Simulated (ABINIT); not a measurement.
The system is LaTe.

```
CELL_PARAMETERS angstrom
0.00000 3.21800 3.21800
3.21800 0.00000 3.21800
3.21800 3.21800 0.00000
ATOMIC_POSITIONS crystal
La 0.00000 0.00000 0.00000
Te 0.50000 0.50000 0.50000
```

Base run:

* Program: ABINIT 10.8.3 (patched build)
* Functional: BP86
* Potentials or basis: JTH PAW PBE v2.0
* Cutoff: 544 eV
* k mesh: 7 × 7 × 7
* Occupations: fermi-dirac, width 0.05 eV
* Spin: no spin polarisation

Its results: band gap on the k mesh none (metal or under the smearing width); pressure 1.9 GPa.

Problem. The run is repeated on the same cell with these changes: functional from BP86 to RPBE. What comes out?

Solution. Band gap on the k mesh none (metal or under the smearing width); pressure 2.9 GPa.

Caveats: the PAW data sets were made with another functional, which shifts forces and pressure a little; spin-orbit coupling is left out, which moves the levels of the heavy elements.

Wall time of the runs with 2 atoms in the input: RPBE band structure, 71 s; BP86 band structure, 79 s. They ran on one thread of Arm Neoverse V2. Launch command: `abinit run.abi > log 2>&1`. Each time covers all that its run computed. The hosts were shared with other jobs.
